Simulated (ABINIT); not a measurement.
**Ni3Ge: band structure with PBEsol**

The system is Ni3Ge.

```xyz
4
Lattice="3.5303 0.0000 0.0000 0.0000 3.5303 0.0000 0.0000 0.0000 3.5303" Properties=species:S:1:pos:R:3 pbc="T T T"
Ge    0.0000    0.0000    0.0000
Ni    1.7652    1.7652    0.0000
Ni    0.0000    1.7652    1.7652
Ni    1.7652    0.0000    1.7652
```

The cell comes from a database or a generator and needn't be the stable form of this composition.

| Quantity | Value |
| --- | --- |
| Program | ABINIT 10.8.3 (patched build) |
| Task | band structure |
| Functional | PBEsol |
| Potentials or basis | JTH PAW PBE v2.0 |
| Cutoff | 1116 eV |
| k mesh | 5 × 5 × 5 |
| Occupations | fermi-dirac, width 0.05 eV |
| Spin | collinear spin, ferromagnetic start |
| Starting moments | [0.0, 1.0, 1.0, 1.0] μB |
| Fine-grid cutoff | 1714.32 eV |

```json
{
  "Pressure": "0.0 GPa",
  "Band gap on the k mesh": "none (metal or under the smearing width)",
  "Net moment": "0.00 μB per cell",
  "Valence electrons inside the program's atomic spheres": "Ge 12.48; Ni 15.89"
}
```

Levels at the corners of the path, in eV from the Fermi level:
Spin up:
```csv
point,band 32,band 33,band 34,band 35,band 36,band 37
Γ,-0.57,-0.25,0.05,0.05,0.05,3.96
X,-1.12,-0.52,0.05,3.65,3.65,4.64
M,-1.08,-0.92,-0.91,0.66,0.66,5.74
Γ,-0.57,-0.25,0.05,0.05,0.05,3.96
R,-1.13,-0.55,-0.18,-0.18,-0.18,0.74
X,-1.12,-0.52,0.05,3.65,3.65,4.64
```
Spin down:
```csv
point,band 30,band 31,band 32,band 33,band 34,band 35,band 36,band 37,band 38,band 39
Γ,-0.97,-0.57,-0.57,-0.25,0.05,0.05,0.05,3.96,6.90,6.90
X,-1.29,-1.24,-1.12,-0.52,0.05,3.65,3.65,4.64,5.78,5.78
M,-1.39,-1.20,-1.08,-0.92,-0.91,0.66,0.66,5.74,6.47,8.69
Γ,-0.97,-0.57,-0.57,-0.25,0.05,0.05,0.05,3.96,6.90,6.90
R,-1.32,-1.13,-1.13,-0.55,-0.18,-0.18,-0.18,0.74,4.21,4.21
X,-1.29,-1.24,-1.12,-0.52,0.05,3.65,3.65,4.64,5.78,5.78
```

Run time: 2.4 min on 4 MPI ranks on Arm Neoverse V1 (shared host), peak memory 0.68 GiB a rank.

Caveat: small starting moments can end in a higher magnetic state in this program; the PAW data sets were made with another functional, which shifts forces and pressure a little.
